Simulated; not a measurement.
FeO (Wuestite): the effect of functional

The system is FeO (Wuestite).

```
CELL_PARAMETERS angstrom
1.52888 0.88270 2.53626
-1.52888 0.88270 2.53626
0.00000 -1.76540 2.53626
ATOMIC_POSITIONS crystal
Fe 0.00000 0.00000 0.00000
O 0.50000 0.50000 0.50000
```

The cell isn't the ideal one: volume scaled by 1.02.

Alike in all runs:

* Program: an electronic-structure code
* Task: single point
* Potentials or basis: all-electron LAPW, scalar-relativistic
* Cutoff: 343 eV (chosen from the basis error)
* Basis error allowed: 0.001 eV/atom
* k mesh: 11 × 11 × 11
* Occupations: fermi-dirac, width 0.05 eV
* Spin: collinear spin, ferromagnetic start
* Starting moments: [3.0, 0.0] μB

Problem. One run gave: pressure -12.6 GPa. Which functional did it use?
A. r2SCAN
B. PBEsol
C. LDA

Solution. B.

| functional | pressure (GPa) |
| --- | --- |
| LDA | -19.3 |
| PBEsol | -12.6 |
| r2SCAN | -8.4 |

Caveats: a cell with one magnetic atom can't hold antiferromagnetic order, which such compounds often take.

Wall times with 2 atoms in the input: LDA single point, 30 s; PBEsol single point, 34 s; r2SCAN single point, 15 min. They ran on 2 threads of Arm Neoverse V1. The times give a sense of scale, and aren't a controlled comparison. The hosts were shared, so the times are rough. The program was a development build.
